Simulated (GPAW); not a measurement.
Runs of GPAW 26.7.0 on Cr. It takes space group P6_3/mmc (No. 194, hexagonal). The conventional cell has a = 2.714 Å, b = 2.714 Å, c = 4.410 Å, α = 90.00°, β = 90.00°, γ = 120.00°. Cr (site symmetry -6m2) is surrounded by 12 Cr at 2.71 Å. This isn't the form of Cr at room conditions, which is bcc.

```tsv
level	U	pressure (GPa)	moment (μB)
PBEsol+U	Cr d U = 4 eV	47.5	8.98
PBEsol+U	Cr d U = 2 eV	(a)	6.62
PBEsol+U	Cr d U = 1 eV	-19.2	4.02
PBEsol	-	-31.5	1.94
PBEsol+U	Cr d U = 6 eV	53.0	9.47
PBEsol+U	Cr d U = 8 eV	53.3	9.58
PBEsol+U	Cr d U = 3 eV	37.2	8.28
```

Alike in all rows: task band structure; potentials or basis PAW data sets generated in the run's folder for this functional, pw; spin collinear, ferromagnetic start; cell as given; k mesh 10 × 10 × 5; cutoff (eV) 600; smearing fermi-dirac 0.05 eV.

**Question.** Fill in the values left out.

**Answer.** (a) 12.6.

Caveats: the U is typed as a test and isn't derived for this compound (some runs); the pressure on the cell as given is tens of GPa (some runs).

Wall times with 2 atoms in the input: PBEsol+U band structure (6 runs), 48 to 65 s each; PBEsol band structure, 58 s. They ran on one thread of AMD EPYC 7R43 (Zen 3). Each time covers all that its run computed. The hosts were shared, so the times are rough.
